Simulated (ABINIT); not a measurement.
CaC2:

```
Ca C
1.0
    -1.93430    1.93430    3.20211
     1.93430   -1.93430    3.20211
     1.93430    1.93430   -3.20211
Ca C
1 2
Direct
  0.00000 0.00000 0.00000
  0.40211 0.40211 0.00000
  0.59789 0.59789 0.00000
```

The cell comes from a database or a generator and needn't be the stable form of this composition.

- Program: ABINIT 10.8.3 (patched build)
- Task: single point
- Functional: PBE
- Potentials or basis: JTH PAW PBE v2.0
- Cutoff: 517 eV
- k mesh: 10 × 10 × 10
- Occupations: fermi-dirac, width 0.05 eV
- Spin: no spin polarisation

On this cell: pressure 0.9 GPa; largest force 0.590 eV/Å; band gap on the k mesh 1.33 eV, indirect (least direct gap 2.37 eV).

The same run follows on a disturbed copy (atoms moved at random, drawn with an rms of 0.05 Å):

```xyz
3
Lattice="-1.9343 1.9343 3.2021 1.9343 -1.9343 3.2021 1.9343 1.9343 -3.2021" Properties=species:S:1:pos:R:3 pbc="T T T"
Ca    0.0365    0.0039    0.0470
C    -0.0045   -0.0048    2.6151
C     0.0050    0.0001    3.8714
```

What changes?

The energy moves by +0.4 meV/atom; pressure 0.7 GPa; largest force 0.422 eV/Å; band gap on the k mesh 1.32 eV, indirect (least direct gap 2.36 eV).

Forces on the atoms (eV/Å):
```
Ca  -0.101 -0.018 -0.029
C    0.068  0.020 -0.392
C    0.033 -0.002  0.421
```

Stress tensor (GPa, compression positive):
```
0.48 0.02 0.09
0.02 0.49 0.05
0.09 0.05 1.05
```

Caveats: the atomic spheres overlap.

A k mesh can miss the band edges.

Of two timed runs behind this (PBE single point; inputs of 3 atoms), the shorter needed 80 s of wall time and the longer 6.8 min, on one thread of Arm Neoverse N1. Launch command: `abinit run.abi > log 2>&1`. The hosts were shared, so the times are rough.
